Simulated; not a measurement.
Runs of the program on SiO2. It takes space group P6_422 (No. 181, hexagonal). The conventional cell has a = 5.061 Å, b = 5.061 Å, c = 5.541 Å, α = 90.00°, β = 90.00°, γ = 120.00°. Around Si (site symmetry 222) lie 4 O at 1.61 Å. Around O (site symmetry 2) lie 2 Si at 1.61 Å. The cell comes from a database or a generator and needn't be the stable form of this composition.

```tsv
level	gap on the mesh (eV)	pressure (GPa)	relaxed volume (Å³/atom)
PBE	(b)	0.0	14.01
PBE+D3(BJ)	5.61	0.0	(a)
PBE+D3(BJ)-ATM	5.60	0.0	13.84
PBE+D4	5.57	0.0	(c)
```

Alike in all rows: task relaxation of cell and atoms; potentials or basis built-in PAW; no spin polarisation; cell relaxed; k mesh 6 × 6 × 5; cutoff (eV) 420; smearing fermi-dirac 0.05 eV.

Estimate the missing entries.

(a) 13.83; (b) 5.54; (c) 13.92.

Caveats: odd divisions of the mesh miss points on the zone boundary, where band edges often lie, so the gap on the mesh can be too wide; the plane-wave basis is chosen anew once the cell has moved, so the energies of steps on either side of that aren't comparable.

A k mesh can miss the band edges.

Timing: 4 timed runs behind this (inputs of 9 atoms) needed 16 to 19 s of wall time each, on 4 threads of Arm Neoverse V1. Among them: PBE+D3(BJ) cell relaxation, 16 s; PBE cell relaxation, 16 s; PBE+D4 cell relaxation, 19 s. Each time covers all that its run computed. The hosts were shared, and the program was a development build.
